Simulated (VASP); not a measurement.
YSi:

```
CELL_PARAMETERS angstrom
2.14330 -5.28377 0.00000
2.14330 5.28377 0.00000
0.00000 0.00000 3.83365
ATOMIC_POSITIONS crystal
Y 0.14063 0.85937 0.25000
Y 0.85937 0.14063 0.75000
Si 0.42448 0.57552 0.25000
Si 0.57552 0.42448 0.75000
```

The cell is a database's computed one.

| Item | Value |
| --- | --- |
| Program | VASP 6.6.1 |
| Task | relaxation of cell and atoms |
| Functional | PBEsol |
| Potentials or basis | VASP PAW PBE potentials, release 64 (Y_sv, Si) |
| Cutoff | 600 eV |
| k mesh | 7 × 7 × 9 |
| Occupations | gaussian, width 0.1 eV |
| Spin | no spin polarisation |

At the start: pressure -2.7 GPa; volume 21.71 Å³/atom.

Q: How do energy, volume and symmetry change on relaxing?

A: Over 13 steps the energy falls by 5.9 meV/atom and the volume is 21.06 Å³/atom (-3.0 %); space group Cmcm (No. 63, to 0.05 Å).

Step by step:
```tsv
step	energy change (eV)	largest force (eV/Å)	pressure (GPa)	volume (Å³)
1	0.0000	0.0420	-2.75	86.83
2	-0.0081	0.0604	2.46	82.23
3	-0.0231	0.0501	0.01	84.24
4	-0.0231	0.0504	0.07	84.19
5	-0.0234	0.0188	0.06	84.18
6	-0.0234	0.0036	0.06	84.18
7	-0.0234	0.0042	-0.05	84.27
8	-0.0234	0.0040	0.00	84.23
9	-0.0234	0.0041	0.01	84.24
10	-0.0234	0.0041	-0.03	84.26
11	-0.0234	0.0040	-0.01	84.24
12	-0.0234	0.0041	-0.01	84.24
13	-0.0234	0.0040	-0.01	84.24
```

Final structure:
```xyz
4
Lattice="2.1166 -5.2332 0.0000 2.1166 5.2332 0.0000 0.0000 0.0000 3.8025" Properties=species:S:1:pos:R:3 pbc="T T T"
Y     2.1166    3.7616    0.9506
Y     2.1166   -3.7616    2.8518
Si    2.1166    0.7951    0.9506
Si    2.1166   -0.7951    2.8518
```

Caveat: the PAW data sets were made with another functional, which shifts forces and pressure a little.

Time and hardware: the PBEsol cell relaxation behind this (4 atoms in its input) took 13 min of wall time on one MPI rank of Intel Xeon 6975P-C (Granite Rapids). Launch command: `mpirun -np 1 vasp_std > vasp.out`. The host was shared with other jobs.
